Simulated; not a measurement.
# TePd (P6_3/mmc): further runs

One crystal, TePd, is run at these levels: PBE; tasks: single point.

Everything below comes from runs of the program. Logs are shortened: lines on timing, memory, paths and dates and some standing lists are left out, and cuts for length are marked.

### Step 1. The crystal as given

The structure is hexagonal, space group P6_3/mmc (No. 194). Conventional cell: a = 4.152 Å, b = 4.152 Å, c = 5.672 Å, α = 90.00°, β = 90.00°, γ = 120.00°. Te (site symmetry -6m2) is surrounded by 6 Pd at 2.79 Å. Around Pd (site symmetry -3m) lie 6 Te at 2.79 Å and 2 Pd at 2.84 Å.

### Step 2. Single point, PBE

The input, input.yaml:

```yaml
crystal:
  lattice:
    - [4.1521, 0.0, 0.0]
    - [-2.07605, 3.5958240791, 0.0]
    - [0.0, 0.0, 5.6719]
  atoms:
    - { symbol: Te, position: [0.6666666667, 0.3333333333, 0.75] }
    - { symbol: Te, position: [0.3333333333, 0.6666666667, 0.25] }
    - { symbol: Pd, position: [0.0, 0.0, 0.5] }
    - { symbol: Pd, position: [0.0, 0.0, 0.0] }
hamiltonian:
  xc: pbe
  pseudopotentials: { kind: paw }
kpoints:
  mp_grid: { grid: [7, 7, 5] }
scf:
  occupations: { method: gaussian, width: 0.013 }
output:
  forces: true
  stress: true
  eigenvalues: true
  write_density: true
  write_potential: true
  elf: true
  volumetric_format: npy
```

Potentials or basis: built-in PAW.

Run with:

```sh
> dft run input.yaml --threads 2 --pin off --max-ram 5632MiB --backend cpu --events-out ev --progress --plain --runs-dir out
```

The program printed:

```text
Warning: RAYON_NUM_THREADS=2 ignored (pool sized by the plan → 2); use --threads N
Engine: dft, x86_64-unknown-linux-gnu
Pseudopotentials: kind: paw
Pseudopotential: Te, paw, valence charge 16, recommended cutoff 420 eV (normal), Te.paw
Pseudopotential: Pd, paw, valence charge 18, recommended cutoff 420 eV (normal), Pd.paw
Functional definition: PBE
  parameter kappa = 0.804
  parameter beta = 0.06672455060314922
  exchange = pbe_x(kappa = kappa, mu = beta*pi^2/3)
  correlation = pbe_c(beta = beta)
Crystal: 4 atoms, lattice volume = 84.683 Å³
Basis set: ecut = 420 eV, 1645 PW (Γ), exchange–correlation on 60×60×80 points (8 copies of the dense FFT grid, shifted against one another)
Bands: 41, of which v1, the nominal top of the filled ones, is band 34 counted from 1 (33 counted from 0)
Symmetry: 24 space group operations
Space group: P63/mmc (ITA 194), of the structure as read, at distance tolerance 4.4e-5 Å
k-points: 24 of 245
Non-local potential: Te, projectors of the file, l = 0: 2, l = 1: 2, l = 2: 2, l = 3: 2
Non-local potential: Pd, projectors of the file, l = 0: 2, l = 1: 2, l = 2: 2, l = 3: 1
PAW form: soft (Blöchl's): semilocal exchange-correlation on the pseudo side does not see the compensation charge
PAW one-centre angular grid: Te, 590 points (default); XC on 64 Gauss nodes
PAW one-centre angular grid: Pd, 590 points (default); XC on 64 Gauss nodes
Initial density: superposition of atomic densities (neutral atoms: chi_scale 0, normalization atom), corrected by the library's trained network
Initial wavefunctions: pseudopotential atomic-orbital guess
Functional: x = pbe(κ = 0.804, μ = 0.2195149727645171), c = pbe(β = 0.06672455060314922)
SCF iter   1: F=—  HF=-27906.968152 eV  |F-HF|=—  |Δ(HF+E_count)|=         —  Δρ=2.57e-3  dr2=5.32e-3  ethr=1.77e-3  ⟨swp⟩=6.9  Hψ=4034  notcnv=0
preconditioner: auto → LDOS  [insulator: Δε(μ)=0.161 eV  Ē_g=8.703 eV  σ=0.013 eV  W_gap=0.78  n_scr=22 (ndim 8)  ℏωp=22.8 eV  f_vac=0.021  D(μ)=6.95/eV (n_scr^D=96)  ε∞_Penn≈7.9  β→1.0]
SCF iter   2: F=—  HF=-27906.968896 eV  |F-HF|=—  |Δ(HF+E_count)|=   7.44e-4  Δρ=8.13e-4  dr2=9.51e-4  ethr=7.82e-6  ⟨swp⟩=2.1  Hψ=1690  notcnv=0  defer=52
SCF iter   3: F=—  HF=-27906.968820 eV  |F-HF|=—  |Δ(HF+E_count)|=   7.60e-5  Δρ=7.25e-4  dr2=5.66e-4  ethr=1.40e-6  ⟨swp⟩=2.6  Hψ=1608  notcnv=0  defer=52
SCF iter   4: F=—  HF=-27906.968716 eV  |F-HF|=—  |Δ(HF+E_count)|=   1.04e-4  Δρ=1.81e-4  dr2=4.27e-5  ethr=8.32e-7  ⟨swp⟩=2.0  Hψ=1175  notcnv=0  defer=52
SCF iter   5: F=—  HF=-27906.968711 eV  |F-HF|=—  |Δ(HF+E_count)|=   5.01e-6  Δρ=6.92e-5  dr2=4.13e-6  ethr=6.28e-8  ⟨swp⟩=2.1  Hψ=1360  notcnv=0  defer=52
SCF iter   6: F=—  HF=-27906.968711 eV  |F-HF|=—  |Δ(HF+E_count)|=   1.23e-7  Δρ=1.84e-5  dr2=3.29e-7  ethr=6.08e-9  ⟨swp⟩=2.0  Hψ=1273  notcnv=0  defer=52
SCF iter   7: F=-27906.968711 eV  HF=-27906.968711 eV  |F-HF|=1.60e-9  |Δ(HF+E_count)|=   9.60e-9  Δρ=3.65e-6  dr2=8.83e-9  ethr=1.47e-10  ⟨swp⟩=13.8  Hψ=6862  notcnv=0
SCF 1 converged in 7 iterations: F = -27906.968711 eV  dr2 = 8.83e-9
SCF converged after 7 iterations
Free energy (F): -27906.968711 eV
Harris-Foulkes:  -27906.968711 eV  (|F-HF|=1.60e-9)
Internal energy: -27906.968111 eV  (E = F + TS)
E sigma→0 (E₀):  -27906.968411 eV
Entropy (-TS):   -0.000600 eV (-0.150 meV/atom)
Fermi energy:    15.089256 eV
--- Per-component energies (eV) ---
  E_band       = -818.926950
  E_kinetic    = 1393.885691
  E_local      = -6527.772449  (includes V_loc(G=0)·N_el)
  E_nonlocal   = -184.670118
  E_hartree    = 3277.797256
  E_xc         = -587.791812
  E_vxc        = -634.150437  (∫ρ·V_xc dr)
  E_paw        = -16827.290540  (= ΣΔE_a)
  E_vpaw       = -1421.815447  (= ΣTr[D̂ρ^β])
  E_aug_tail   = 0.000066  (compensation charges beyond the density's cutoff)
  E_ewald      = -8451.126206
  E_smearing   = -0.000600  (= −TS)
  E_closure    = 0.000000  (closes the sum)
  Σ components = -27906.968711   (vs F -27906.968711, Δ=0.00e0)
--- Forces (eV/Å), atoms counted from 1 ---
  atom   1  Te    -0.00000000    -0.00000000     0.00000000
  atom   2  Te     0.00000000     0.00000000    -0.00000000
  atom   3  Pd     0.00000000    -0.00000000     0.00000000
  atom   4  Pd     0.00000000    -0.00000000    -0.00000000
  max |Σ_I F_I| component: 2.31e-18 eV/Å
--- Stress (GPa, compression-positive) ---
        4.762374       0.000000      -0.000000
       -0.000000       4.762374      -0.000000
       -0.000000      -0.000000       4.451803
  P = ⅓ Tr σ = 4.6589 GPa (46.589 kbar)
--- Band table (eV; the first three rows and the last of 24) ---
  k-point 0: bands = ["-69.6950", "-69.6826", "-35.5129", "-35.4647", "-35.4647", "-35.4491", "-35.4491", "-35.3515", "-22.5967", "-22.5967", "-22.5948", "-22.5948", "-22.5890", "-22.5890", "-22.5783", "-22.5779", "-22.5775", "-22.5775", "1.4943", "3.8725", "8.4587", "9.5281", "9.5281", "10.4725", "11.2860", "11.2860", "11.7443", "11.7443", "12.7807", "12.7807", "13.8840", "13.8840", "14.6794", "15.4696", "16.7553", "16.7553", "17.3543", "18.3468", "20.2096", "20.2096", "23.1151"]
  k-point 1: bands = ["-69.6938", "-69.6838", "-35.4976", "-35.4632", "-35.4632", "-35.4506", "-35.4506", "-35.3670", "-22.5966", "-22.5966", "-22.5952", "-22.5952", "-22.5876", "-22.5876", "-22.5785", "-22.5785", "-22.5782", "-22.5780", "1.6485", "3.5021", "9.0130", "9.6674", "9.6674", "10.6381", "11.3872", "11.3872", "11.3881", "11.3881", "12.4779", "12.4779", "14.1678", "14.4740", "14.4740", "14.5825", "16.6175", "16.6175", "17.8706", "19.0840", "20.2928", "20.2928", "22.3208"]
  k-point 2: bands = ["-69.6907", "-69.6869", "-35.4593", "-35.4593", "-35.4574", "-35.4545", "-35.4545", "-35.4075", "-22.5964", "-22.5964", "-22.5959", "-22.5959", "-22.5845", "-22.5845", "-22.5811", "-22.5811", "-22.5781", "-22.5780", "2.0942", "2.7686", "10.0721", "10.0721", "10.1813", "10.6930", "10.6930", "10.8689", "11.6678", "11.6678", "12.0600", "12.0600", "13.3246", "13.3358", "15.4067", "15.4067", "16.1721", "16.1721", "18.9448", "19.7527", "20.6068", "20.6068", "21.2802"]
  k-point 23: bands = ["-69.6906", "-69.6868", "-35.4608", "-35.4603", "-35.4572", "-35.4559", "-35.4555", "-35.4075", "-22.5953", "-22.5949", "-22.5945", "-22.5938", "-22.5858", "-22.5851", "-22.5846", "-22.5814", "-22.5751", "-22.5751", "3.1707", "3.2609", "9.0374", "9.1927", "9.7286", "10.2617", "10.6260", "10.9114", "11.6688", "11.9874", "12.0476", "12.2740", "12.5007", "12.6498", "13.0168", "13.3177", "16.3446", "16.9498", "19.9251", "20.0435", "20.8620", "21.2073", "22.5731"]
```

rho_z.tsv:

```text
# z_ang	rho[e/angstrom^3]
# format = dft-planar-average/11
# lattice	4.152100000	0.000000000	0.000000000
# lattice	-2.076050000	3.595824079	0.000000000
# lattice	0.000000000	0.000000000	5.671900000
# sites	4
# site	52	2.076050000	1.198608026	4.253925000
# site	52	-0.000000000	2.397216053	1.417975000
# site	46	0.000000000	0.000000000	2.835950000
# site	46	0.000000000	0.000000000	0.000000000
0.000000	1.211689e0
0.141797	1.157703e0
0.283595	1.006037e0
0.425393	7.933169e-1
0.567190	5.849668e-1
0.708987	4.623843e-1
[... 32 lines left out ...]
5.388305	1.006037e0
5.530102	1.157703e0
```

It took 1.5 s on 2 threads of Intel Xeon 6975P-C (Granite Rapids), shared host; peak memory 0.43 GiB.

What came out:

| Property | Result |
| --- | --- |
| Free energy | -27906.9687 eV |
| Pressure | 4.7 GPa |
| Band gap on the k mesh | none (metal or under the smearing width) |

Levels at points of the mesh, in eV from the Fermi level:
| k point | band 31 | band 32 | band 33 | band 34 | band 35 | band 36 | band 37 | band 38 |
| --- | --- | --- | --- | --- | --- | --- | --- | --- |
| (0.00, 0.00, 0.00) | -1.21 | -1.21 | -0.41 | 0.38 | 1.67 | 1.67 | 2.27 | 3.26 |

### Step 3. Single point, PBE

input.yaml, as its differences from that of step 2:

```diff
@@ -16,3 +16,3 @@
 scf:
-  occupations: { method: gaussian, width: 0.013 }
+  occupations: { method: gaussian, width: 0.014 }
 output:
@@ -21,5 +21 @@
   eigenvalues: true
-  write_density: true
-  write_potential: true
-  elf: true
-  volumetric_format: npy
```

Potentials or basis: built-in PAW.

Run with:

```sh
> dft run input.yaml --threads 2 --pin off --max-ram 5632MiB --backend cpu --events-out ev --progress --plain --runs-dir out
```

Wall time 1.1 s (2 threads of Intel Xeon 6975P-C (Granite Rapids), shared host); peak memory 0.42 GiB.

Results (log left out):

```
Free energy            : -27906.9688 eV
Pressure               : 4.7 GPa
Band gap on the k mesh : none (metal or under the smearing width)
```

Stress tensor (GPa, compression positive):
```
4.76 0.00 0.00
0.00 4.76 0.00
0.00 0.00 4.45
```

Levels at points of the mesh, in eV from the Fermi level:
```tsv
k point	band 30	band 31	band 32	band 33	band 34	band 35	band 36	band 37	band 38	band 39
(0.00, 0.00, 0.00)	-2.31	-1.20	-1.20	-0.41	0.38	1.67	1.67	2.27	3.26	5.12
```

Spin-orbit coupling is left out, which matters for the levels of Te.

### Step 4. Single point, PBE

input.yaml, as its differences from that of step 3:

```diff
@@ -16,3 +16,3 @@
 scf:
-  occupations: { method: gaussian, width: 0.014 }
+  occupations: { method: gaussian, width: 0.015 }
 output:
```

Run with:

```sh
> dft run input.yaml --threads 2 --pin off --max-ram 5632MiB --backend cpu --events-out ev --progress --plain --runs-dir out
```

Run time: 1.1 s. Hardware: 2 threads of Intel Xeon 6975P-C (Granite Rapids), shared host; peak memory 0.42 GiB.

Results (log left out):

```yaml
Free_energy: -27906.9688 eV
Pressure: 4.7 GPa
Band_gap_on_the_k_mesh: none (metal or under the smearing width)
```

Stress tensor (GPa, compression positive):
```
4.76 0.00 0.00
0.00 4.76 0.00
0.00 0.00 4.45
```

Levels at points of the mesh, in eV from the Fermi level:
```csv
k point,band 31,band 32,band 33,band 34,band 35,band 36,band 37,band 38
"(0.00, 0.00, 0.00)",-1.20,-1.20,-0.41,0.38,1.67,1.67,2.27,3.26
```

### Step 5. Overview

```csv
smearing,gap on the mesh (eV),pressure (GPa)
gaussian 0.013 eV,none,4.7
gaussian 0.014 eV,none,4.7
gaussian 0.015 eV,none,4.7
```

Alike in all rows: task single point; level PBE; potentials or basis built-in PAW; no spin polarisation; cell as given; k mesh 7 × 7 × 5; cutoff (eV) 420.

Every run on the cell as given and a fine mesh finds a metal.

Total energies depend on the potentials used, so only differences within one code and one set of settings carry meaning.
